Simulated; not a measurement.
# Gd2O3 (P-3m1): reference runs, part 2 of 2

The steps go on from the part before.

## (3) Single point, PBE, collinear spin, ferromagnetic start (atoms moved at random, drawn with an rms of 0.05 Å)

input.yaml

```yaml
crystal:
  lattice:
    - [3.7285259174, 0.0, 0.0]
    - [-1.8642629587, 3.2289981632, 0.0]
    - [0.0, 0.0, 5.89412876]
  atoms:
    - { symbol: Gd, position: [0.334097, 0.671868, 0.241784], spin: 7.0 }
    - { symbol: Gd, position: [0.683631, 0.352864, 0.747857], spin: 7.0 }
    - { symbol: O, position: [0.320092, 0.660849, 0.64702] }
    - { symbol: O, position: [0.651726, 0.329498, 0.351649] }
    - { symbol: O, position: [0.007905, 0.009989, -0.003594] }
hamiltonian:
  xc: pbe
  pseudopotentials: { kind: paw }
magnetization:
  spin_polarized: true
kpoints:
  mp_grid: { grid: [8, 8, 5] }
scf:
  occupations: { method: fermi_dirac, width: 0.05 }
output:
  forces: true
  stress: true
  eigenvalues: true
```

Potentials or basis: built-in PAW.

Command:

```sh
> dft run input.yaml --threads 2 --pin off --max-ram 5120MiB --backend cpu --events-out ev --progress --plain --runs-dir out
```

What it wrote:

```text
Warning: RAYON_NUM_THREADS=2 ignored (pool sized by the plan → 2); use --threads N
Engine: dft, aarch64-unknown-linux-gnu
Pseudopotentials: kind: paw
Pseudopotential: Gd, paw, valence charge 18, recommended cutoff 420 eV (normal), Gd.paw
Pseudopotential: O, paw, valence charge 6, recommended cutoff 420 eV (normal), O.paw
Functional definition: PBE
  parameter kappa = 0.804
  parameter beta = 0.06672455060314922
  exchange = pbe_x(kappa = kappa, mu = beta*pi^2/3)
  correlation = pbe_c(beta = beta)
Crystal: 5 atoms, lattice volume = 70.962 Å³
Basis set: ecut = 420 eV, 1387 PW (Γ), exchange–correlation on 50×50×80 points (8 copies of the dense FFT grid, shifted against one another)
Bands: 41, of which v1, the nominal top of the filled ones, is band 27 counted from 1 (26 counted from 0)
Symmetry: 1 space group operations
Space group: P1 (ITA 1), of the structure as read, at distance tolerance 4.1e-5 Å
Magnetic group: BNS 1.1 (UNI 1), of the structure as read, at distance tolerance 4.1e-5 Å
k-points: 162 of 320 (time reversal used)
Non-local potential: Gd, projectors of the file, l = 0: 3, l = 1: 2, l = 2: 2, l = 3: 3
Non-local potential: O, projectors of the file, l = 0: 2, l = 1: 2, l = 2: 1
PAW form: soft (Blöchl's): semilocal exchange-correlation on the pseudo side does not see the compensation charge
PAW one-centre angular grid: Gd, 590 points (default); XC on 64 Gauss nodes
PAW one-centre angular grid: O, 110 points (default); XC on 64 Gauss nodes
Initial density: superposition of atomic densities (chi_scale 0.1, normalization cell, long waves kept (reshape's long-wave potential 0.03 eV rms))
Starting moments: Σ|m| = 14 μB on 2 of 5 sites
Initial wavefunctions: pseudopotential atomic-orbital guess
Functional: x = pbe(κ = 0.804, μ = 0.2195149727645171), c = pbe(β = 0.06672455060314922)
SCF iter   1: F=—  HF=-20376.719900 eV  |F-HF|=—  |Δ(HF+E_count)|=         —  Δρ=5.16e-2 (↑5.16e-2 ↓4.36e-2)  dr2=4.11e0  dr2_m=4.64e-1  M=14.000 μB ∫|m|=14.000 μB  β_m=0.30  ethr=3.10e-3  ⟨swp⟩=5.7  Hψ=44439  notcnv=0  defer=4
Mixer restart at iter 1: flushing history
preconditioner: auto → Resta (q_TF=auto, 2.607 Å⁻¹)  ε∞=7.4  [insulator: Δε(μ)=1.093 eV  Ē_g=12.279 eV  σ=0.050 eV  W_gap=1.00  n_scr=22 (ndim 8)  ℏωp=31.2 eV  f_vac=0.000  D(μ)=0.00/eV (n_scr^D=0)  ε∞_Penn≈7.4]
spin=Collinear: Resta preconditioning applied to the charge; magnetization (m = ρ↑ − ρ↓) channel mixes plain (no charge-response kernel on spin).
SCF iter   2: F=—  HF=-20375.988864 eV  |F-HF|=—  |Δ(HF+E_count)|=   7.31e-1  Δρ=2.90e-2 (↑2.90e-2 ↓2.79e-2)  dr2=9.75e-1  dr2_m=2.82e-1  M=14.000 μB ∫|m|=14.000 μB  β_m=0.44  ethr=3.10e-3  ⟨swp⟩=3.7  Hψ=30198  notcnv=0  defer=658
[... 16 lines left out ...]
SCF iter  18: F=—  HF=-20376.334147 eV  |F-HF|=—  |Δ(HF+E_count)|=   1.05e-5  Δρ=1.75e-4 (↑1.75e-4 ↓1.29e-4)  dr2=3.07e-5  dr2_m=1.01e-5  M=0.000 μB ∫|m|=13.967 μB  β_m=0.67  ethr=2.07e-7  ⟨swp⟩=2.0  Hψ=21855  notcnv=0  defer=1892
SCF iter  19: F=—  HF=-20376.334142 eV  |F-HF|=—  |Δ(HF+E_count)|=   4.84e-6  Δρ=3.13e-5 (↑3.13e-5 ↓3.02e-5)  dr2=2.86e-6  dr2_m=1.70e-7  M=0.000 μB ∫|m|=13.967 μB  β_m=0.84  ethr=5.68e-8  ⟨swp⟩=2.0  Hψ=20347  notcnv=0  defer=1892
SCF iter  20: F=—  HF=-20376.334144 eV  |F-HF|=—  |Δ(HF+E_count)|=   1.48e-6  Δρ=3.42e-5 (↑3.42e-5 ↓2.62e-5)  dr2=1.30e-6  dr2_m=2.19e-7  M=0.000 μB ∫|m|=13.967 μB  β_m=0.70  ethr=5.30e-9  ⟨swp⟩=2.0  Hψ=21870  notcnv=0  defer=1892
SCF iter  21: F=—  HF=-20376.334144 eV  |F-HF|=—  |Δ(HF+E_count)|=   7.93e-8  Δρ=5.78e-6 (↑4.59e-6 ↓5.78e-6)  dr2=5.26e-8  dr2_m=7.54e-9  M=0.000 μB ∫|m|=13.967 μB  β_m=0.80  ethr=2.40e-9  ⟨swp⟩=2.0  Hψ=19279  notcnv=0  defer=1892
SCF iter  22: F=-20376.334144 eV  HF=-20376.334144 eV  |F-HF|=7.66e-9  |Δ(HF+E_count)|=   1.79e-8  Δρ=2.17e-6 (↑2.17e-6 ↓1.79e-6)  dr2=1.10e-8  dr2_m=7.62e-10  M=0.000 μB ∫|m|=13.967 μB  ethr=9.73e-11  ⟨swp⟩=10.1  Hψ=63725  notcnv=0
SCF 1 converged in 22 iterations: F = -20376.334144 eV  dr2 = 1.10e-8
WARN: the starting moments were not kept: 1 of 2 ended reversed and 1 kept their direction, counting a site from 0.1 μB. The largest reversed, site 1 (counted from 0, in the order of the report's site_moments_mub), started with +7.0 μB and closes at -6.7e0 μB in its sphere. The net magnetisation is 0.0e0 μB in size, at most 0.1 of the 14 μB that the starting moments add up to as vectors. The SCF closed on another magnetic arrangement than the starting moments describe; that does not show which of the two is lower. To try another start: change the starting moments (crystal.atoms[].spin, magnetization.per_species, magnetization.initial_magnetization, or on a non-collinear deck that types none of these the spinor_matrix: blocks that start its atoms; where the total moment is fixed, keep their sum and leave initial_magnetization as it is; typed ones take the place of any that the run laid by itself, positive ones on a crystal's lanthanoids without a Hubbard term where scf.initial_density.shell_occupations: [] is typed); see also scf.mixing.spin_hold.
SCF converged after 22 iterations
Magnetization: 0.0000 μB (27.0000 up, 27.0000 down)
Absolute magnetization: 13.9683 μB (∫|ρ↑−ρ↓|, with the PAW one-centre terms)
Spin contamination: 7.0059 ħ² per cell (⟨S²⟩ above its minimum at these occupations)
Per-site moments (μB) at R_I (Å): [(6.756362815272753, 0.9159232065024033), (-6.716284794572616, 0.8826219843141725), (-0.0035487399069103124, 0.8826219843141725), (0.00381575440581956, 0.9159232065024033), (0.0009631843593631291, 1.063633623997003)]
Free energy (F): -20376.334144 eV
Harris-Foulkes:  -20376.334144 eV  (|F-HF|=7.66e-9)
Internal energy: -20376.334144 eV  (E = F + TS)
E sigma→0 (E₀):  -20376.334144 eV
Fermi energy:    13.386884 eV
--- Per-component energies (eV) ---
  E_band       = 99.774792
  E_kinetic    = 1337.999574
  E_local      = -4544.640002  (includes V_loc(G=0)·N_el)
  E_nonlocal   = 720.772361
  E_hartree    = 1847.519985
  E_xc         = -693.346364
  E_vxc        = -795.441967  (∫ρ·V_xc dr)
  E_paw        = -13372.406306  (= ΣΔE_a)
  E_vpaw       = -313.964679  (= ΣTr[D̂ρ^β])
  E_aug_tail   = 0.007288  (compensation charges beyond the density's cutoff)
  E_ewald      = -5672.240680
  E_smearing   = -0.000000  (= −TS)
  E_closure    = -0.000000  (closes the sum)
  Σ components = -20376.334144   (vs F -20376.334144, Δ=0.00e0)
--- Forces (eV/Å), atoms counted from 1 ---
  atom   1  Gd    -0.24070683    -0.17182972     0.14093779
  atom   2  Gd    -0.64461010    -0.65237791     0.12980442
  atom   3  O      0.65618157     0.68250504    -0.33042425
  atom   4  O      0.40886014     0.29655273    -0.05534250
  atom   5  O     -0.17972453    -0.15484989     0.11509225
  max |Σ_I F_I| component: 6.77e-5 eV/Å
--- Stress (GPa, compression-positive) ---
        3.899190       0.676501      -0.544335
        0.676501       1.702204      -0.640830
       -0.544335      -0.640830       2.408555
  P = ⅓ Tr σ = 2.6700 GPa (26.700 kbar)
--- Band table (eV; the first three rows and the last of 324) ---
  k-point 0 ↑: bands = ["-30.5579", "-27.4095", "-8.6095", "-7.8496", "-7.8449", "-6.2613", "-5.6244", "-5.5103", "-4.4469", "-4.1713", "-2.6372", "8.8693", "8.9110", "8.9927", "9.0688", "9.1495", "9.2773", "9.9224", "9.9309", "9.9618", "10.0840", "10.0936", "10.1040", "10.4638", "11.4733", "11.5141", "11.7998", "15.2879", "15.3726", "15.4052", "15.5046", "15.5191", "15.5210", "15.5582", "16.3340", "16.9564", "17.0171", "17.5653", "19.2370", "19.6062", "19.7139"]
  k-point 1 ↑: bands = ["-30.5578", "-27.4098", "-8.5721", "-7.8492", "-7.8442", "-6.4180", "-5.6286", "-5.5108", "-4.3241", "-4.0574", "-2.7388", "8.7034", "8.7531", "8.8295", "9.2046", "9.2414", "9.4676", "9.9044", "9.9077", "9.9281", "10.0958", "10.1380", "10.1426", "10.5349", "11.4751", "11.5070", "11.5687", "15.2847", "15.3542", "15.3791", "15.5134", "15.5262", "15.5288", "15.5538", "16.7652", "17.1267", "17.1691", "17.6511", "19.3337", "19.4345", "19.5234"]
  k-point 2 ↑: bands = ["-30.5576", "-27.4102", "-8.5052", "-7.8486", "-7.8432", "-6.6429", "-5.6322", "-5.5116", "-4.2609", "-3.6873", "-2.9916", "8.5320", "8.6128", "8.6712", "9.3195", "9.3524", "9.6513", "9.8287", "9.8836", "9.8952", "10.0960", "10.1917", "10.2036", "10.6639", "11.1828", "11.4886", "11.5218", "15.2952", "15.3341", "15.3472", "15.5161", "15.5363", "15.5424", "15.5539", "17.4074", "17.4365", "17.5015", "17.9986", "18.9422", "19.1435", "19.4027"]
  k-point 161 ↓: bands = ["-30.3902", "-27.4821", "-8.9934", "-8.3350", "-7.8935", "-7.1439", "-6.0257", "-5.8200", "-3.8812", "-3.0286", "-2.2316", "7.9287", "9.1923", "9.3825", "9.4806", "9.8816", "9.9268", "10.0732", "10.1306", "10.1578", "10.1987", "10.2740", "10.5812", "10.6595", "11.2261", "11.2661", "11.5466", "15.1395", "15.2148", "15.2309", "15.2609", "15.2956", "15.4260", "15.4393", "17.2089", "17.7064", "18.7571", "18.8903", "19.6459", "19.8376", "20.5197"]
```

Run time: 2 min. Hardware: 2 threads of Arm Neoverse V1, shared host; peak memory 1.1 GiB.

Results:

```
Free energy            : -20376.3341 eV
Pressure               : 2.7 GPa
Largest force          : 1.003 eV/Å
Band gap on the k mesh : 3.27 eV, indirect (least direct gap 3.33 eV)
Net moment             : 0.00 μB per cell
Absolute moment        : 13.97 μB per cell
Site moments           : Gd +6.76, -6.72; O -0.00, +0.00 μB
```

Forces on the atoms (eV/Å):
```
Gd  -0.241 -0.172  0.141
Gd  -0.645 -0.652  0.130
O    0.656  0.683 -0.330
O    0.409  0.297 -0.055
O   -0.180 -0.155  0.115
```

Levels at points of the mesh, in eV from the valence-band top:
Spin up:
```csv
k point,band 25,band 26,band 27,band 28,band 29,band 30
"(0.00, 0.00, 0.00)",-0.36,-0.32,-0.03,3.46,3.54,3.58
"(0.00, -0.50, 0.00)",-0.85,-0.69,-0.21,3.44,3.47,3.52
"(-0.50, 0.00, 0.00)",-0.86,-0.67,-0.26,3.41,3.47,3.54
"(-0.50, -0.50, 0.00)",-0.87,-0.68,-0.23,3.44,3.45,3.53
```
Spin down:
```tsv
k point	band 24	band 25	band 26	band 27	band 28	band 29	band 30	band 31
(0.00, 0.00, 0.00)	-1.25	-0.39	-0.28	0.00	3.33	3.42	3.44	3.55
(0.00, -0.50, 0.00)	-0.91	-0.77	-0.65	-0.22	3.31	3.38	3.40	3.45
(-0.50, 0.00, 0.00)	-0.86	-0.81	-0.57	-0.21	3.32	3.37	3.38	3.46
(-0.50, -0.50, 0.00)	-0.91	-0.78	-0.62	-0.20	3.31	3.37	3.40	3.45
```

Caveat: odd divisions of the mesh miss points on the zone boundary, where band edges often lie, so the gap on the mesh can be too wide; the pressure holds a Pulay correction of +0.5 GPa for the finite cutoff; spin-orbit coupling is left out, which moves the levels of the heavy elements; without U or exact exchange the f levels are misplaced, which can shift volumes; the starting moments weren't kept.
